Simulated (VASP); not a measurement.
# TiNi (Pm-3m) in VASP: notebook

One crystal, TiNi, is run at these levels: PBE; tasks: single point.

Program: VASP 6.6.1. These are calculated values, not measurements. Logs are shortened: lines on timing, memory, paths and dates and some standing lists are left out, and cuts for length are marked.

## 1. Starting point

The structure is cubic, space group Pm-3m (No. 221). The conventional cell has a = 3.015 Å, b = 3.015 Å, c = 3.015 Å, α = 90.00°, β = 90.00°, γ = 90.00°. Ti (site symmetry m-3m) is surrounded by 8 Ni at 2.61 Å. Ni (site symmetry m-3m) is surrounded by 8 Ti at 2.61 Å.

## 2. Single point, PBE (the same crystal in its conventional cell)

The input, INCAR:

```
SYSTEM = TiNi
PREC = Accurate
ENCUT = 520
EDIFF = 1E-7
ISMEAR = 0
SIGMA = 0.1
LREAL = .False.
LASPH = .True.
NELM = 100
ALGO = Normal
ISIF = 2
LWAVE = .False.
LCHARG = .False.
GGA = PE
NBANDS = 18
```

The input, KPOINTS:

```
Automatic mesh
0
Gamma
  14 14 14
  0 0 0
```

The input, POSCAR:

```
TiNi
1.0
    3.0111490561      0.0000000000      0.0000000000
    0.0000000000      3.0111490561      0.0000000000
    0.0000000000      0.0000000000      3.0111490561
Ti Ni
1 1
Direct
    0.5000000000      0.5000000000      0.5000000000
    0.0000000000      0.0000000000      0.0000000000
```

Potentials or basis: VASP PAW PBE potentials, release 64 (Ti_sv, Ni).

The run is started by

```console
$ cat potpaw_PBE.64/Ti_sv/POTCAR potpaw_PBE.64/Ni/POTCAR > POTCAR
$ mpirun -np 1 vasp_std > vasp.out
```

OUTCAR:

```text
SYSTEM = TiNi
   PREC = Accurate
   ENCUT = 520
   EDIFF = 1E-7
   ISMEAR = 0
   LREAL = .False.
   LASPH = .True.
   NELM = 100
   ISIF = 2
   GGA = PE

 ion  position               nearest neighbor table
   1  0.500  0.500  0.500-   2 2.61   2 2.61   2 2.61   2 2.61   2 2.61   2 2.61   2 2.61   2 2.61

   2  0.000  0.000  0.000-   1 2.61   1 2.61   1 2.61   1 2.61   1 2.61   1 2.61   1 2.61   1 2.61

  LATTYP: Found a simple cubic cell.
 ALAT       =     3.0111490561

  Lattice vectors:

 A1 = (   3.0111490561,   0.0000000000,   0.0000000000)
 A2 = (   0.0000000000,   3.0111490561,   0.0000000000)
 A3 = (   0.0000000000,   0.0000000000,   3.0111490561)

Analysis of symmetry for initial positions (statically):
=====================================================================
 Subroutine PRICEL returns:
 Original cell was already a primitive cell.

 Routine SETGRP: Setting up the symmetry group for a
 simple cubic supercell.

 Subroutine GETGRP returns: Found 48 space group operations
 (whereof 48 operations were pure point group operations)
 out of a pool of 48 trial point group operations.

The static configuration has the point symmetry O_h .

Analysis of symmetry for dynamics (positions and initial velocities):
=====================================================================
 Subroutine PRICEL returns:
 Original cell was already a primitive cell.

 Routine SETGRP: Setting up the symmetry group for a
 simple cubic supercell.

 Subroutine GETGRP returns: Found 48 space group operations
 (whereof 48 operations were pure point group operations)
 out of a pool of 48 trial point group operations.

The dynamic configuration has the point symmetry O_h .

 Subroutine INISYM returns: Found 48 space group operations
 (whereof 48 operations are pure point group operations),
 and found     1 'primitive' translations

----------------------------------------------------------------------------------------

                                     Primitive cell

  volume of cell :      27.3021

  direct lattice vectors                    reciprocal lattice vectors
     3.011149056  0.000000000  0.000000000     0.332099136  0.000000000  0.000000000
     0.000000000  3.011149056  0.000000000     0.000000000  0.332099136  0.000000000
     0.000000000  0.000000000  3.011149056     0.000000000  0.000000000  0.332099136

  length of vectors
     3.011149056  3.011149056  3.011149056     0.332099136  0.332099136  0.332099136

  position of ions in fractional coordinates (direct lattice)
     0.500000000  0.500000000  0.500000000
[... 80 lines left out ...]
   EDIFFG = 0.1E-05   stopping-criterion for IOM
   NSW    =      0    number of steps for IOM
   IBRION =     -1    ionic relax: 0-MD 1-quasi-New 2-CG
   NFREE  =      0    steps in history (QN), initial steepest desc. (CG)
   ISIF   =      2    stress and relaxation
   ISYM   =      2    0-nonsym 1-usesym 2-fastsym
   POTIM  = 0.5000    time-step for ionic-motion
   TEBEG  =    0.0;   TEEND  =   0.0 temperature during run
   PSTRESS=    0.0 pullay stress
   NELECT =      22.0000    total number of electrons
   NUPDOWN=      -1.0000    fix difference up-down
   EMIN   =  10.00;   EMAX   =-10.00  energy-range for DOS
   EFERMI =   0.00;   METHOD = LEGACY
   ISMEAR =     0;   SIGMA  =   0.10  broadening in eV -4-tet -1-fermi 0-gaus
   EFERMI_NEDOS =   21; number of points for ismear=-14 and -15
   IALGO  =     38    algorithm
   IMIX   =      4    mixing-type and parameters
     AMIX     =   0.40;   BMIX     =  1.00
     AMIX_MAG =   1.60;   BMIX_MAG =  1.00
  volume/ion in A,a.u.               =      13.65        92.12
  Fermi-wavevector in a.u.,A,eV,Ry     =   1.523410  2.878827 31.576102  2.320778
  Thomas-Fermi vector in A             =   2.631857
   LORBIT       =      0    0 simple, 1 ext, 2 COOP (PROOUT), +10 PAW based schemes
   GGA     = PE    functional components
   LHFCALC =     F    Hartree Fock is set to
   AEXX    =    0.0000 exact exchange contribution
   IVDW    =     0    specifies the selected vdW correction
   LEPSILON=     F    determine dielectric tensor
   LRPA    =     F    only Hartree local field effects (RPA)
 non-spin polarized calculation
 Gauss-broadening in eV      SIGMA  =   0.10
  energy-cutoff  :      520.00
  volume of cell :       27.30
 maximum number of plane-waves:       756
 NGX is ok and might be reduce to    24
   NGX = 11   NGY = 11   NGZ = 11

 number of electron      21.9999992 magnetization

 Free energy of the ion-electron system (eV)
  ---------------------------------------------------
  ext. energy  EPLUGINS =         0.00000000
  ---------------------------------------------------
  free energy    TOTEN  =       -14.02608923 eV

  energy without entropy =      -14.01185588  energy(sigma->0) =      -14.01897255

 E-fermi :   9.3215     XC(G=0): -12.3802

 val. band max:        9.3197888997   @ k =   0.3571   0.2143   0.2143
 cond. band min:       9.3304180569   @ k =   0.4286   0.4286   0.0714
 fundamental gap:      0.0106291572
 Fermi energy:         9.3215404631

 k-point     1 :       0.0000    0.0000    0.0000
  band No.  band energies     occupation
      1     -47.8955      2.00000
      2     -23.9961      2.00000
      3     -23.9961      2.00000
      4     -23.9961      2.00000
      5       1.6204      2.00000
      6       5.5687      2.00000
[... 481 lines left out ...]
      5       4.3481      2.00000
      6       6.0208      2.00000
[... 10 lines left out ...]
     17      18.3041      0.00000
     18      22.4537      0.00000

 [... further k-points ...]

------------------------ aborting loop because EDIFF is reached ----------------------------------------

  FORCE on cell =-STRESS in cart. coord.  units (eV):
  Direction    XX          YY          ZZ          XY          YZ          ZX
  --------------------------------------------------------------------------------------
  -------------------------------------------------------------------------------------
  Total       -0.0201850     -0.0201850     -0.0201850      0.0000000      0.0000000      0.0000000
  in kB       -1.1845183     -1.1845183     -1.1845183      0.0000000      0.0000000      0.0000000
  external PRESSURE =      -1.1845183 kB  Pullay stress =       0.0000000 kB

 VOLUME and BASIS-vectors are now :
 -----------------------------------------------------------------------------
  energy-cutoff  :      520.00
  volume of cell :       27.30
      direct lattice vectors                 reciprocal lattice vectors
     3.011149056  0.000000000  0.000000000     0.332099136  0.000000000  0.000000000
     0.000000000  3.011149056  0.000000000     0.000000000  0.332099136  0.000000000
     0.000000000  0.000000000  3.011149056     0.000000000  0.000000000  0.332099136

 POSITION                                       TOTAL-FORCE (eV/Angst)
 -----------------------------------------------------------------------------------
      1.50557      1.50557      1.50557         0.000000      0.000000      0.000000
      0.00000      0.00000      0.00000         0.000000      0.000000      0.000000
 -----------------------------------------------------------------------------------
    total drift:                                0.000000      0.000000     -0.000000

  FREE ENERGIE OF THE ION-ELECTRON SYSTEM (eV)
  ---------------------------------------------------
  free  energy   TOTEN  =       -14.0260892253 eV

  energy  without entropy=      -14.0118558792  energy(sigma->0) =      -14.01897255
```

Run time: 24 s. Hardware: 1 thread of Intel Xeon Platinum 8488C (Sapphire Rapids), shared host; peak memory 0.18 GiB.

What came out:

| Property | Result |
| --- | --- |
| Free energy | -14.0261 eV |
| Pressure | -0.1 GPa |
| Band gap on the k mesh | none (metal or under the smearing width) |

## 3. Single point, PBE, collinear spin, typed start

The input, INCAR:

```
SYSTEM = TiNi
PREC = Accurate
ENCUT = 520
EDIFF = 1E-7
ISMEAR = 0
SIGMA = 0.1
LREAL = .False.
LASPH = .True.
NELM = 150
ALGO = Fast
ISIF = 2
LWAVE = .False.
LCHARG = .True.
ISPIN = 2
MAGMOM = 0 2
LORBIT = 11
LMAXMIX = 4
GGA = PE
LELF = .True.
LVHAR = .True.
NBANDS = 22
```

The input, KPOINTS:

```
Automatic mesh
0
Gamma
  6 6 6
  0 0 0
```

The input, POSCAR:

```
TiNi
1.0
    3.0150000000      0.0000000000      0.0000000000
    0.0000000000      3.0150000000      0.0000000000
    0.0000000000      0.0000000000      3.0150000000
Ti Ni
1 1
Direct
    0.5000000000      0.5000000000      0.5000000000
    0.0000000000      0.0000000000      0.0000000000
```

Potentials or basis: VASP PAW PBE potentials, release 64 (Ti_sv, Ni).

The run is started by

```console
$ cat potpaw_PBE.64/Ti_sv/POTCAR potpaw_PBE.64/Ni/POTCAR > POTCAR
$ mpirun -np 1 vasp_std > vasp.out
```

OUTCAR:

```text
SYSTEM = TiNi
   PREC = Accurate
   ENCUT = 520
   EDIFF = 1E-7
   ISMEAR = 0
   LREAL = .False.
   LASPH = .True.
   NELM = 150
   ISIF = 2
   ISPIN = 2
   LORBIT = 11
   GGA = PE

 ion  position               nearest neighbor table
   1  0.500  0.500  0.500-   2 2.61   2 2.61   2 2.61   2 2.61   2 2.61   2 2.61   2 2.61   2 2.61

   2  0.000  0.000  0.000-   1 2.61   1 2.61   1 2.61   1 2.61   1 2.61   1 2.61   1 2.61   1 2.61

  LATTYP: Found a simple cubic cell.
 ALAT       =     3.0150000000

  Lattice vectors:

 A1 = (   3.0150000000,   0.0000000000,   0.0000000000)
 A2 = (   0.0000000000,   3.0150000000,   0.0000000000)
 A3 = (   0.0000000000,   0.0000000000,   3.0150000000)
[... 1210 lines left out ...]
 -----------------------------------------------------------------------------
  energy-cutoff  :      520.00
  volume of cell :       27.41
      direct lattice vectors                 reciprocal lattice vectors
     3.015000000  0.000000000  0.000000000     0.331674959  0.000000000  0.000000000
     0.000000000  3.015000000  0.000000000     0.000000000  0.331674959  0.000000000
     0.000000000  0.000000000  3.015000000     0.000000000  0.000000000  0.331674959

 POSITION                                       TOTAL-FORCE (eV/Angst)
 -----------------------------------------------------------------------------------
      1.50750      1.50750      1.50750         0.000000      0.000000      0.000000
      0.00000      0.00000      0.00000         0.000000      0.000000      0.000000
 -----------------------------------------------------------------------------------
    total drift:                                0.000000      0.000000     -0.000000

  FREE ENERGIE OF THE ION-ELECTRON SYSTEM (eV)
  ---------------------------------------------------
  free  energy   TOTEN  =       -14.0064682949 eV

  energy  without entropy=      -13.9913336530  energy(sigma->0) =      -13.99890097

 total charge

# of ion       s       p       d       tot
------------------------------------------
    1        2.233   6.155   1.843  10.232
    2        0.568   0.457   8.313   9.339
--------------------------------------------------
tot          2.802   6.612  10.157  19.571

 magnetization (x)

# of ion       s       p       d       tot
------------------------------------------
    1        0.007   0.009   0.328   0.345
    2        0.008   0.023   0.201   0.231
--------------------------------------------------
tot          0.015   0.032   0.530   0.576
```

Wall time 19 s (1 thread of Intel Xeon Platinum 8488C (Sapphire Rapids), shared host); peak memory 0.16 GiB.

Results:

* Free energy: -14.0065 eV
* Pressure: -0.5 GPa
* Band gap on the k mesh: none (metal or under the smearing width)
* Net moment: 0.67 μB per cell
* Site moments: Ti +0.34; Ni +0.23 μB
* Valence electrons inside the program's atomic spheres: Ti 10.23; Ni 9.34

Levels at points of the mesh, in eV from the Fermi level:
Spin up:
| k point | band 7 | band 8 | band 9 | band 10 | band 11 | band 12 | band 13 | band 14 | band 15 | band 16 |
| --- | --- | --- | --- | --- | --- | --- | --- | --- | --- | --- |
| (0.00, 0.00, 0.00) | -3.93 | -2.04 | -2.04 | -2.04 | 0.22 | 0.22 | 2.37 | 2.37 | 2.37 | 8.43 |
| (0.50, 0.00, 0.00) | -2.85 | -2.14 | -2.14 | -1.74 | -0.89 | -0.80 | 0.50 | 0.50 | 2.03 | 3.50 |
| (0.50, 0.50, 0.00) | -2.77 | -2.77 | -1.48 | -0.92 | 0.36 | 0.36 | 0.71 | 2.08 | 2.08 | 2.77 |
| (0.50, 0.50, 0.50) | -2.85 | -2.17 | -2.17 | -2.17 | -1.45 | -1.45 | 2.83 | 2.83 | 5.97 | 7.65 |
Spin down:
```tsv
k point	band 9	band 10	band 11	band 12	band 13	band 14
(0.00, 0.00, 0.00)	-1.89	-1.89	0.63	0.63	2.65	2.65
(0.50, 0.00, 0.00)	-2.01	-1.61	-0.49	-0.48	0.76	0.76
(0.50, 0.50, 0.00)	-1.11	-0.59	0.52	0.52	1.05	2.34
(0.50, 0.50, 0.50)	-1.97	-1.97	-1.08	-1.08	3.24	3.24
```
